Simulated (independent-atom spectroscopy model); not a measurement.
Simulated for a thin foil from relativistic binary-encounter-Bethe cross sections with tabulated yields, Coster-Kronig feeding and branching; no absorption or detector response. Only a fixed set of main lines is modelled (Kα, Kβ; from Sc Lℓ, Lη, Lα, Lβ1-4,6,15, Lγ1-3; from Gd Mα and Mβ, which are rough), and Siegbahn partners within 80 eV are merged at their weighted mean. Lines under 0.5 % are left out. Conditions: 200 keV beam, spectrum up to 20 keV.

Q: Every element of the compound shows at least one peak. Which elements are present, and in what ratio?

| energy (keV) | relative intensity |
| --- | --- |
| 1.041 | 38.0 |
| 1.120 | 2.5 |
| 1.155 | 0.93 |
| 1.282 | 52.9 |
| 1.317 | 22.4 |
| 1.384 | 3.1 |
| 2.307 | 100.0 |
| 2.464 | 6.2 |
| 10.532 | 43.3 |
| 11.724 | 6.3 |

In this model the signal per atom, relative to the largest, is 0.719 for the peak at 1.041, 1.00 for the peak at 1.282, 0.946 for the peak at 2.307.

A: NaAsS₂. Assignments: 1.041 Na Kα1,2, 1.120 As Lℓ, 1.155 As Lη, 1.282 As Lα1,2, 1.317 As Lβ1, 1.384 As Lβ3,4, 2.307 S Kα1,2, 2.464 S Kβ1,3, 10.532 As Kα1,2, 11.724 As Kβ1,3. Intensity over signal per atom gives Na 38.0/0.719 ≈ 53, As 52.9/1.00 ≈ 53, S 100.0/0.946 ≈ 110, in the ratio 1 : 1 : 2.
